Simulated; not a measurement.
**LaNiO3 (R-3c): equation of state**

One table from this session's results is given with a row withheld; the runs are named, their logs left out.

Method: DFT PBE+U (U_eff = 6.2 eV on Ni 3d), scalar-relativistic, plane waves, PAW.

1 further run of the same task is left out (it didn't finish).

## The structure to begin with

Symmetry: R-3c, No. 167, trigonal system. Conventional cell: a = 5.600 Å, b = 5.600 Å, c = 13.196 Å, α = 90.00°, β = 90.00°, γ = 120.00°. La (site symmetry 32) has 9 O at 2.42 to 2.76 Å as nearest neighbours. Ni (site symmetry -3) has 6 O at 1.99 Å as nearest neighbours. Around O (site symmetry 2) lie 2 Ni at 1.99 Å and 3 La at 2.42 to 2.76 Å.

As a file:

```xyz
10
Lattice="2.8000 1.6166 4.3985 -2.8000 1.6166 4.3985 0.0000 -3.2332 4.3985" Properties=species:S:1:pos:R:3 pbc="T T T"
La    0.0000    0.0000    3.2989
La    0.0000    0.0000    9.8967
Ni    0.0000    0.0000    0.0000
Ni    0.0000    0.0000    6.5978
O     0.3811    1.6166    7.6974
O    -1.5906   -0.4783    7.6974
O     1.2095   -1.1383    7.6974
O    -0.3811   -1.6166    5.4982
O     1.5906    0.4783    5.4982
O    -1.2095    1.1383    5.4982
```

An earlier run at PBE+U (U_eff = 6.2 eV on Ni 3d) left this cell at 11.946 Å³/atom and -0.04 GPa (6×6×6 mesh).

Volume factors to run: 0.980, 1.020, 0.960, 1.040, 1.070, 1.100, 0.945.

Set-up of the first run:

The input, input.yaml:

```yaml
crystal:
  lattice:
    - [2.7812408661, 1.6057501628, 4.3690016746]
    - [-2.7812408661, 1.6057501628, 4.3690016746]
    - [0.0, -3.2115003253, 4.3690016747]
  atoms:
    - { symbol: La, position: [0.25, 0.25, 0.25] }
    - { symbol: La, position: [0.75, 0.75, 0.75] }
    - { symbol: Ni, position: [0.0, 0.0, 0.0], spin: 1.52 }
    - { symbol: Ni, position: [0.5, 0.5, 0.5], spin: 1.52 }
    - { symbol: O, position: [0.8180520803, 0.6819479197, 0.25] }
    - { symbol: O, position: [0.25, 0.8180520803, 0.6819479197] }
    - { symbol: O, position: [0.6819479197, 0.25, 0.8180520803] }
    - { symbol: O, position: [0.1819479197, 0.3180520803, 0.75] }
    - { symbol: O, position: [0.75, 0.1819479197, 0.3180520803] }
    - { symbol: O, position: [0.3180520803, 0.75, 0.1819479197] }
basis:
  ecutwfc: 420
  ecutrho_ratio: 4
kpoints:
  mp_grid: { grid: [6, 6, 6] }
hamiltonian:
  xc: pbe
  hubbard:
    sites:
      - { species: Ni, l: d, u_eff: 6.2, starting_ns: start.occupation_matrices }
    ns_hold: { iters: 6 }
scf:
  occupations: { method: gaussian, width: 0.05 }
  lower_state_search: "off"
output:
  forces: true
  stress: true
  eigenvalues: true
  populations: true
magnetization:
  spin_polarized: true
relax:
  f_tol: 0.01
  max_steps: 40
  cell: { stress_tol: 0.1, fix: [volume] }
```

start.occupation_matrices holds the open shells' occupation matrices from the neighbouring geometry.

Command:

```sh
dft run input.yaml --threads 4 --pin off --max-ram 8192MiB --backend cpu --events-out ev --progress --plain --runs-dir out
```

Steps of the session up to this table: Scaling the volume by 0.980; Scaling the volume by 1.020; At 0.960 of the relaxed volume; At 1.040 of the relaxed volume; Scaling the volume by 1.070; Volume × 1.100; Scaling the volume by 0.945.

One table of the session follows, with a row left open; its other results are not shown here.

```
volume (Å³/atom)  energy (meV/atom)  pressure (GPa)  moment of atom 3 (μB)
          11.289              17.20            8.92                   1.31
          11.468                  ?               ?                      ?
          11.707               2.05            2.89                   1.35
          11.946               0.00           -0.04                   1.38
          12.185               2.04           -2.58                   1.41
          12.424               7.66           -4.86                   1.43
          12.782              21.98           -7.83                   1.47
          13.141              42.36          -10.29                   1.50
```

Estimate the missing values for volume (Å³/atom) = 11.468.

Worked estimate for «energy (meV/atom)». A straight line through the neighbours (11.289, 17.20) and (11.707, 2.05) gives 17.20 + (2.05 − 17.20) × (11.468 − 11.289) / (11.707 − 11.289) = 10.71; a parabola fitted to 3 rows on both sides gives 8.91.

**Answer.** energy (meV/atom): 8.80; pressure (GPa): 6.18; moment of atom 3 (μB): 1.33. In «energy (meV/atom)» the line misses by +1.91 and the parabola by +0.11.

volume (Å³/atom), energy (meV/atom) and a bar:
```
    11.29       17.2 ############
    11.47        8.8 ######
    11.71        2.1 #
    11.95        0.0 
    12.18        2.0 #
    12.42        7.7 #####
    12.78       22.0 ################
    13.14       42.4 ##############################
```

To keep in mind: Warnings in the runs' records: filled band counts differ across k points, stability check not made.

Timing: 8 of the runs behind this (inputs of 10 atoms) took 74 s to 2.5 min of wall time each (median 1.9 min), on 4 threads of AMD EPYC 7R43 (Zen 3). The hosts were shared with other jobs. The program was a development build.
